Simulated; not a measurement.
**Convergence of Mo2N with the plane-wave cutoff**

Computed with an electronic-structure code, DFT PBE, scalar-relativistic, plane waves, PAW.

```xyz
6
Lattice="-2.1160 2.0707 3.9312 2.1203 -2.0980 3.9477 2.1083 2.0903 -3.9455" Properties=species:S:1:pos:R:3 pbc="T T T"
Mo   -0.0952    0.0253    2.1405
Mo    2.1484   -0.0993    0.0232
Mo    2.0701    0.0270    3.9028
Mo   -0.0159    0.0204    5.7842
N     0.0289   -0.0189   -0.0266
N     0.0849    2.1397    2.0111
```

| Quantity | Value |
| --- | --- |
| Γ-centred k-mesh | 8×8×10 |
| occupation rule | Gaussian smearing, 0.1 eV |
| spin treatment | unpolarised |
| valence charge of the PAW sets | Mo 14, N 5 |

The atoms stay fixed while the plane-wave cutoff is varied. ΔE is the energy extrapolated to zero smearing, less that of the reference run (600 eV). The cell was strained and its atoms displaced at random, so that forces don't vanish. Pressure is positive in compression and holds a correction for the finite cutoff (Pulay stress).

Times are rough; the reference took 2 min on 1 thread of Arm Neoverse V2, with other jobs on the host, peak memory 1.1 GiB.

(1) Tried: 200, 250, 300, 350, 420, 600 eV. From which plane-wave cutoff on does the energy per atom stay within 100, 10 and 1 meV of the reference?

Results:

(1) 350 for 100 meV, 420 for 10 meV, none but the reference for 1 meV. The reference itself isn't shown to be converged. At 420 eV, where the energy is within 10 meV, force components already agree to within 0.001 eV/Å, where the largest force is 2.702 eV/Å.

| cutoff (eV) | ΔE (meV/atom) | P (GPa) | largest change of a force component (eV/Å) | plane waves at Γ | wall time (s) |
| --- | --- | --- | --- | --- | --- |
| 200 | 3321 | 26.02 | 0.649 | 437 | 37 |
| 250 | 664 | 16.99 | 0.386 | 631 | 41 |
| 300 | 132 | 18.81 | 0.051 | 787 | 51 |
| 350 | 23.6 | 19.32 | 0.007 | 1045 | 47 |
| 420 | 2.41 | 19.27 | 0.001 | 1349 | 74 |
| 600 | 0.00 | 19.25 | 0.000 | 2323 | 120 |

7 further runs of this set didn't finish or converge.